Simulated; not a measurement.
VPbO₃: relaxation

input.yaml:

```yaml
crystal:
  lattice:
    - [3.86244618, 0.0, 4.72221415]
    - [0.0, 3.86244618, 0.0]
    - [3.86244618, 0.0, -4.72221415]
  atoms:
    - { symbol: Pb, position: [0.0, 0.0, 0.0] }
    - { symbol: Pb, position: [0.5, 0.0, 0.5] }
    - { symbol: V, position: [0.03385, 0.5, 0.46615] }
    - { symbol: V, position: [0.53385, 0.5, 0.96615] }
    - { symbol: O, position: [0.35435, 0.5, 0.14565] }
    - { symbol: O, position: [0.85435, 0.5, 0.64565] }
    - { symbol: O, position: [0.09595, 0.0, 0.40405] }
    - { symbol: O, position: [0.59595, 0.0, 0.90405] }
    - { symbol: O, position: [0.34595, 0.5, 0.65405] }
    - { symbol: O, position: [0.84595, 0.5, 0.15405] }
  symmetry: { detect: false, time_reversal: true }
kpoints:
  mp_grid: { grid: [3, 5, 3], shift: [0, 0, 0] }
magnetization:
  spin_polarized: true
scf:
  occupations: { method: fermi_dirac }
  lower_state_search: "off"
hamiltonian:
  pseudopotentials: { kind: paw }
  xc: r2scan
  hubbard:
    projectors: all-electron-ortho-atomic
    sites: [{ species: V, l: d, u_eff: 3.05 }]
basis:
  ecutwfc: 500
  fft_grid_basis: typed
relax:
  max_steps: 80
  cell: { p_target: 0.0 }
output:
  forces: true
  stress: true
  eigenvalues: true
  bader: false
  populations: true
  elf: true
  write_potential: true
  volumetric_format: npy
  dos:
    e_range: [-12, 8]
    de: 0.05
    projected: { site_lists: { O: [O], Pb: [Pb], V: [V] } }
checkpoint:
  read: saved_state
```

The command:

```bash
dft run input.yaml --threads 2 --pin off --max-ram 4096MiB --backend cpu --events-out ev --progress --plain --runs-dir out
```

Origin of the cell: a database entry, scaled a little.

The smearing width isn't typed, so it takes its default of 0.1 eV.

The saved state is a converged single point of the same cell, with its larger moments on V3 down, V4 up.

The program first moved the atoms by about 0.01 Å at random, to leave a saddle point that the symmetry would hold.

Steps («new basis» is an SCF on plane waves selected anew at the same cell):

| step | ΔF (meV/atom) | max force component (eV/Å) | P (GPa) | volume (Å³) | SCF iterations | step was |
| --- | --- | --- | --- | --- | --- | --- |
| 1 | 0.0 | 1.611 | -6.08 | 140.90 | 11 | accepted |
| 2 | -12.6 | 0.737 | -0.61 | 134.62 | 10 | accepted |
| 3 | -15.2 | 0.319 | 0.36 | 136.46 | 9 | accepted |
| 4 | -15.5 | 0.122 | 0.08 | 136.78 | 6 | accepted |
| 5 | -15.6 | 0.095 | 0.01 | 137.19 | 6 | accepted |
| 6 | -15.6 | 0.012 | 0.00 | 137.59 | 7 | accepted |
| 7 | -15.6 | 0.005 | 0.00 | 137.60 | 10 | accepted |
| 8 | -15.5 | 0.005 | 0.01 | 137.60 | 7 | new basis |

The starting structure.

Space group P4mm (No. 99); the run's cell has a = 6.101 Å, b = 3.862 Å, c = 6.101 Å, α = 90.00°, β = 101.44°, γ = 90.00°. Shortest distances: O–V 1.70 Å, O–Pb 2.42 Å, O–O 2.73 Å, Pb–V 3.41 Å.

The relaxed structure.

Space group P4mm (No. 99); the run's cell has a = 6.099 Å, b = 3.798 Å, c = 6.099 Å, α = 90.00°, β = 103.08°, γ = 90.00°. Shortest distances: O–V 1.65 Å, O–Pb 2.39 Å, O–O 2.68 Å, Pb–V 3.39 Å.

```xyz
10
Lattice="3.7935 0.0001 4.7757 0.0001 3.7977 0.0000 3.7934 0.0001 -4.7757" Properties=species:S:1:pos:R:3 pbc="T T T"
Pb   -0.0008    0.0036   -0.0148
Pb    3.7926    0.0037   -0.0145
V     1.8961    1.9024   -2.0783
V     5.6893    1.9026   -2.0783
O     1.8956    1.9025    1.0473
O     5.6898    1.9023    1.0473
O     1.8959    0.0037   -1.4742
O     5.6893    0.0038   -1.4742
O     3.7927    1.9026   -1.4775
O     3.7927    1.9025    3.2976
```

```yaml
Free_energy_lowered_by: 15.5 meV/atom
Volume_change: -2.34 %
Final_pressure: 0.01 GPa
Relaxation_steps_listed: 8
Gap_on_the_mesh: 2.29 eV
Site_moments_at_the_end_small_spheres_which_read_low: V3 -0.8, V4 +0.8 μB
Total_moment: 0.00 μB
```

Caveats: no spin-orbit coupling, though heavy elements are present; the displaced walk ended near the symmetry of the start; the magnetic state was chosen at the start cell and may not be the lowest after relaxing; the program displaced the start to leave a saddle point.

The run took 10 min on 2 threads of Arm Neoverse V2 (shared host), peak memory 0.99 GiB, from a saved density.
